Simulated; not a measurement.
**Magnetic states of Fe₂O₃**

```
Fe O
1.0
     4.36155   -2.51777    0.00000
     4.36155    2.51777    0.00000
    -2.90627    0.00000    4.58386
Fe O
4 6
Direct
  0.35527 0.85527 0.56581
  0.14473 0.64473 0.93419
  0.64473 0.14473 0.43419
  0.85527 0.35527 0.06581
  0.55900 0.44100 0.25000
  0.44100 0.55900 0.75000
  0.94500 0.75700 0.25200
  0.24300 0.05500 0.24800
  0.05500 0.24300 0.74800
  0.75700 0.94500 0.75200
```

Method: PBE, PAW datasets, plane waves to 420 eV, 5×5×5 Γ-centred mesh, fermi-dirac occupations of width 0.050 eV. The atoms are fixed and numbered as listed; spin is collinear, without spin-orbit coupling.

Different starts of the self-consistent cycle ended in different solutions. Their moments in μB:

```csv
state,Fe1,Fe2,Fe3,Fe4,other atoms together,size of the net moment a cell
A,3.30,-3.30,-3.30,3.30,0.00,0.00
B,0.00,0.00,0.00,0.00,0.00,0.00
C,3.33,-3.33,3.33,-3.33,0.00,0.00
D,3.33,1.45,3.32,-3.23,0.48,5.96
E,2.94,2.94,2.94,2.94,1.03,14.25
F,3.39,3.39,-3.39,-3.39,0.00,0.00
```

Site moments are taken in small spheres that don't touch (radius about 0.4 of the atom's shortest bond), so those of the magnetic atoms read low, and they needn't add up to the net moment. State B was run without spin polarisation.

Task: What is the order in energy at zero smearing?

Result: State C (antiparallel, compensated) is lowest; F (antiparallel, compensated) lies 85 meV above it, A (antiparallel, compensated) lies 88 meV above it, D (antiparallel, not compensated) lies 103 meV above it, E (parallel moments) lies 195 meV above it, B (without moments) lies 306 meV above it, all counted an atom of the cell.

Task: What does magnetism gain here?

Result: 306 meV an atom of the cell, or 764 meV for each Fe atom, against state B, which has none. A run without spin would miss this and give wrong energies and forces. That state isn't the paramagnet, which keeps its moments, so this is no ordering energy.

Of 5 runs begun from atoms with typed moments, each in a different pattern, 1 ended in state C: one start isn't enough to call a state the ground state.

The cell is that of a Crystallography Open Database entry, unchanged.

Caveats: only orders that fit this cell and collinear spins were tried, so the true order may need a larger cell or canted moments; atoms and cell are not relaxed, and each state would relax in its own way; semilocal functionals without U often misplace the states of 3d oxides, halides and chalcogenides; the k mesh is coarse, so differences of a few meV are uncertain where a state is a metal; one start a pattern, so a lower state of the same pattern may exist; the atoms stand off equilibrium, with forces up to 0.7 eV/Å.
